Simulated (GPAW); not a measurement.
Crystal: ScF3.

```
CELL_PARAMETERS angstrom
4.01245 0.00000 0.00000
0.00000 4.01245 0.00000
0.00000 0.00000 4.01245
ATOMIC_POSITIONS crystal
Sc 0.00000 0.00000 0.00000
F 0.00000 0.00000 0.50000
F 0.00000 0.50000 0.00000
F 0.50000 0.00000 0.00000
```

Base run:

* Program: GPAW 26.7.0
* Functional: LDA
* Potentials or basis: JTH PAW 2.0, LDA
* Cutoff: 800 eV
* Basis: pw
* k mesh: 6 × 6 × 6
* Occupations: fermi-dirac, width 0.05 eV
* Spin: no spin polarisation

Its results: band gap on the k mesh 6.20 eV, indirect (least direct gap 6.74 eV); pressure -3.4 GPa.

**Question.** The run is repeated on the same cell with these changes: functional from LDA to PBEsol; potentials or basis from JTH PAW 2.0, LDA to PAW data sets generated in the run's folder for this functional. What comes out?

**Answer.** Band gap on the k mesh 6.27 eV, indirect (least direct gap 6.80 eV); pressure -0.5 GPa.

Caveats: the program truncates these outside data sets (some runs).

Not every run made on this cell is shown here.

Wall-clock times with 4 atoms in the input: LDA band structure, 51 s on one thread of AMD EPYC 9R45 (Zen 5); PBEsol band structure, 88 s on one thread of Intel Xeon Platinum 8488C (Sapphire Rapids). The times give a sense of scale, and aren't a controlled comparison. The hosts were shared, so the times are rough.
